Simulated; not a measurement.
## Calculated gradients around a point defect for Li2O with nitrogen replacing O

Defect: nitrogen replacing O, cell charge -1, 24 atoms; a supercell of Li2O (antifluorite type, Fm-3m) built from a computed structure from the Materials Project (it need not be an observed phase), with all atoms left at the host's positions.

```xyz
24
Lattice="0.0000 4.6537 4.6537 4.6537 0.0000 4.6537 4.6537 4.6537 0.0000" Properties=species:S:1:pos:R:3 pbc="T T T"
Li    3.4903    3.4903    3.4903
Li    5.8171    5.8171    3.4903
Li    5.8171    3.4903    5.8171
Li    8.1440    5.8171    5.8171
Li    3.4903    5.8171    5.8171
Li    5.8171    8.1440    5.8171
Li    5.8171    5.8171    8.1440
Li    8.1440    8.1440    8.1440
Li    1.1634    1.1634    1.1634
Li    3.4903    3.4903    1.1634
Li    3.4903    1.1634    3.4903
Li    5.8171    3.4903    3.4903
Li    1.1634    3.4903    3.4903
Li    3.4903    5.8171    3.4903
Li    3.4903    3.4903    5.8171
Li    5.8171    5.8171    5.8171
N     0.0000    0.0000    0.0000
O     2.3269    2.3269    0.0000
O     2.3269    0.0000    2.3269
O     4.6537    2.3269    2.3269
O     0.0000    2.3269    2.3269
O     2.3269    4.6537    2.3269
O     2.3269    2.3269    4.6537
O     4.6537    4.6537    4.6537
```

Atom numbers follow the list; atoms alike are taken as one site, whose name carries the number of the first.

The defect sits at fractional position (0.0000, 0.0000, 0.0000).

Level of theory: DFT, PBE, plane waves and PAW, scalar-relativistic, 420 eV cutoff, Γ-centred 4×4×4 k-points, Fermi–Dirac smearing 0.01 eV, cell charge -1.

C_Q = eQV_zz/h, which is 24.18 MHz for Q = 1 b and V_zz = 10²¹ V/m²; η = (V_xx − V_yy)/V_zz.

Moments used: Q(14N) = 20.44 mb; Q(7Li) = -40.10 mb; Q(17O) = -25.58 mb.

Q: List the sites by distance from the defect with their parameters.

A: The run is not spin-polarised.

```csv
site,atoms alike,distance (Å),to the next image (Å),V_zz (10²¹ V/m²),η,C_Q (MHz)
N,1,0.00,6.58,0.00,–,0
Li4,8,2.02,5.07,-0.17,0.00,0.168
O18,6,3.29,3.29,-1.54,0.12,0.953
Li1,8,3.86,3.86,0.032,0.00,-0.031
O24,1,4.65,4.65,0.00,–,0
```

In the pure host every site is cubic and has no gradient, so all of these come from the defect and its images; values under about 0.05 can also be numerical noise.

The impurity has 8 Li at 2.02 Å.

The defect repeats with the cell of 24 atoms, so it feels its images. O18, Li1 and O24 lie about as near to a second image as to the first, so V_zz and η there (zeros too) aren't those beside a lone defect. A uniform background compensates the cell's charge. The cell keeps the host's lattice, and with the defect in it the PBE pressure is -8 GPa (in a charged cell this depends on the convention for the mean potential). The neighbours have not yet relaxed around the defect (largest force 0.49 eV/Å), and relaxing can change the values around it severalfold.

A run of the calculation behind this (24 atoms in its input) took 14 s on one thread of Arm Neoverse V1. Launch command: `dft run input.yaml --threads 1 --pin off --max-ram 2560MiB --backend cpu --events-out ev --progress --plain --runs-dir out`. The machine was shared, so the time is rough. The program was a development build.
